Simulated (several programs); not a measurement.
**K2Te (Fm-3m) from semi-empirical methods to plane-wave DFT**

Measured values to be reproduced:
- volume: 45.41 Å³ an atom (from the lattice constants; cubic lattice constant; a printed reference work on crystal structures of fluorite and antifluorite compounds)

K2Te (started from an entry of an open crystallographic database), relaxed with r2SCAN in the unnamed code, was computed with several methods. The symmetry is Fm-3m (No. 225, cubic); a = 8.182 Å in the conventional setting, 45.64 Å³ an atom. K has 4 Te at 3.54 Å; Te has 8 K at 3.54 Å. No spin polarisation and no zero-point or thermal motion.

```
CELL_PARAMETERS angstrom
0.00000 4.09087 4.09087
4.09087 0.00000 4.09087
4.09087 4.09087 0.00000
ATOMIC_POSITIONS crystal
K 0.25000 0.25000 0.25000
K 0.75000 0.75000 0.75000
Te 0.00000 0.00000 0.00000
```

Gaps and times are for a single point on this cell; volume and bulk modulus come from each method's own relaxation or energy curve at fixed shape. Times are rough, from shared hosts (Arm Neoverse V2; Intel Xeon Platinum 8488C; NVIDIA H100 80GB HBM3). A dagger marks a closed or tiny gap in a crystal that DFT finds insulating: a failure of the method or a wrong SCF state. PM6 (MOPAC), PM7 (MOPAC), GFN1-xTB (tblite), GFN2-xTB (tblite) treat a cluster of cells at its zone centre, which samples few k points: where these miss a band edge, the gap comes out too large for that reason alone. Gaps from k meshes are read at a limited set of points (mesh, symmetry points, PBE's band edges), so each method's own least gap may be somewhat smaller. xTB and the PM methods were fitted mostly to molecules, and can miss a solid's gap by electronvolts. Minimal bases can be far off for gaps. Times of the plane-wave ladder aren't listed, since it ran on unlike processors and cards. GLLB-SC's gap includes the derivative discontinuity. G0W0 is at finite bands, cutoff and mesh. d marks a direct gap, i an indirect one (no mark: not told apart), a dash a value that wasn't computed or didn't pass its checks.

| method | kind | gap (eV) | own volume (Å³/atom) | bulk modulus (GPa) | atoms computed | processor time |
| --- | --- | --- | --- | --- | --- | --- |
| PBEsol | semilocal | – | 44.04 | – | 3 | – |
| PM7 (MOPAC) | semi-empirical | 7.51 | – | – | cluster | – |
| PM6 (MOPAC) | semi-empirical | 6.35 | – | – | cluster | – |
| GFN1-xTB (tblite) | tight binding | 0.00† | – | – | cluster | – |
| light PBE (260 eV and a coarse mesh) | light plane-wave | 2.15 i | – | – | 3 | 0.9 s |
| GFN2-xTB (tblite) | tight binding | 0.00† | – | – | cluster | – |
| LDA | semilocal | 1.94 i | 41.57 | – | 3 | – |
| PBE | semilocal | 2.18 i | 46.45 | 13 | 3 | – |
| r2SCAN | semilocal | 2.59 i | 45.64 | 14 | 3 | – |
| PBE/SZV (CP2K) | small basis | 0.98 d | 48.34 | 14 | 3 | – |
| PBE+SOC | semilocal | 1.97 i | – | – | 3 | – |
| PBE/single zeta (GPAW) | small basis | 1.66 d | – | – | 3 | – |
| PBE/DZVP (CP2K) | small basis | 2.14 i | 47.26 | 13 | 3 | – |
| G0W0@r2SCAN (260 eV screening cutoff) | many-body | 3.88 | – | – | 3 | – |
| GLLB-SC (GPAW) | model potential | 5.30 | – | – | 3 | – |
| G0W0@PBE0 (180 eV screening cutoff) | many-body | 4.31 | – | – | 3 | – |
| G0W0@HSE06 (180 eV screening cutoff) | many-body | 4.06 | – | – | 3 | – |
| LC-ωPBE | hybrid | 7.39 i | – | – | 3 | – |
| PBE0 | hybrid | 3.60 i | – | – | 3 | – |
| HSE06 | hybrid | 2.94 i | 45.73 | – | 3 | – |
| Hartree-Fock | exact exchange | 7.99 i | – | – | 3 | – |
| DDH-PBE0 | hybrid | 3.82 i | – | – | 3 | – |
| HSE06+SOC | hybrid | 2.71 i | – | – | 3 | – |
| G0W0@PBE (220 eV screening cutoff) | many-body | 3.62 | – | – | 3 | – |

Against HSE06 (2.94 eV) and with closed or daggered gaps left aside, the nearest gap at the points sampled is that of HSE06+SOC (-0.23 eV) and the farthest that of Hartree-Fock (+5.05 eV). HSE06 is only a yardstick of convenience, and nearness to it can be luck.

Volumes against r2SCAN's: PBEsol -3.5 %, LDA -8.9 %, PBE +1.8 %, PBE/SZV (CP2K) +5.9 %, PBE/DZVP (CP2K) +3.5 %, HSE06 +0.2 %.

Comparison with experiment:
- Volume, measured 45.41 Å³ an atom: PBEsol -3.0 %, LDA -8.4 %, PBE +2.3 %, r2SCAN +0.5 %, PBE/SZV (CP2K) +6.4 %, PBE/DZVP (CP2K) +4.1 %, HSE06 +0.7 %.
The calculations are for a static lattice; samples hold vibrations, temperature and, in optical gaps, excitons. A measured value is shown where most reports agree with it, and only for the quantities listed.

Only the rows marked +SOC include spin-orbit coupling.
